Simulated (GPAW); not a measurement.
Runs of GPAW 26.7.0 on TePb. Symmetry: Fm-3m, No. 225, cubic system. The conventional cell has a = 6.462 Å, b = 6.462 Å, c = 6.462 Å, α = 90.00°, β = 90.00°, γ = 90.00°. Around Pb (site symmetry m-3m) lie 6 Te at 3.23 Å. Around Te (site symmetry m-3m) lie 6 Pb at 3.23 Å. 

```tsv
task	level	potentials or basis	spin	cell	k mesh	cutoff (eV)	smearing	band path	band points	spin axis theta (degrees)	spin axis phi (degrees)	soc after scf	pressure (GPa)
band structure	r2SCAN	GPAW PAW data sets (gpaw-data 1.2.1), pw	off	as given	7 × 7 × 7	600	fermi-dirac 0.05 eV	GXWKGLUWLK,UX	80	-	-	-	1.3
band structure	PBEsol	PAW data sets generated in the run's folder for this functional, pw	SOC, no magnetisation	as given	5 × 5 × 5	600	fermi-dirac 0.05 eV	GXWKGLUWLK,UX	80	0	0	second variation	(a)
band structure	BLYP	PAW data sets generated in the run's folder for this functional, pw	off	as given	7 × 7 × 7	600	fermi-dirac 0.05 eV	GXWKGLUWLK,UX	80	-	-	-	5.1
relaxation of cell and atoms	PBEsol	PAW data sets generated in the run's folder for this functional, pw	off	relaxed	7 × 7 × 7	600	fermi-dirac 0.05 eV	-	-	-	-	-	0.0
```

Task: Estimate the missing entries.

Result: (a) -0.7.

Caveats: the PAW data sets were made with another functional, which shifts forces and pressure a little (some runs); spin-orbit coupling was added after a scalar SCF, so levels and gaps hold it while energy, forces, pressure and moments don't (some runs); the real-space grid changes only in steps as the cell moves (some runs).

Runs at the PBE level aren't shown here.

Wall times with 2 atoms in the input: PBEsol cell relaxation, 46 s; PBEsol band structure, 70 s; BLYP band structure, 74 s; r2SCAN band structure, 4.5 min. They ran on one thread of Arm Neoverse V2. Each time covers all that its run computed. The hosts were shared, so the times are rough.
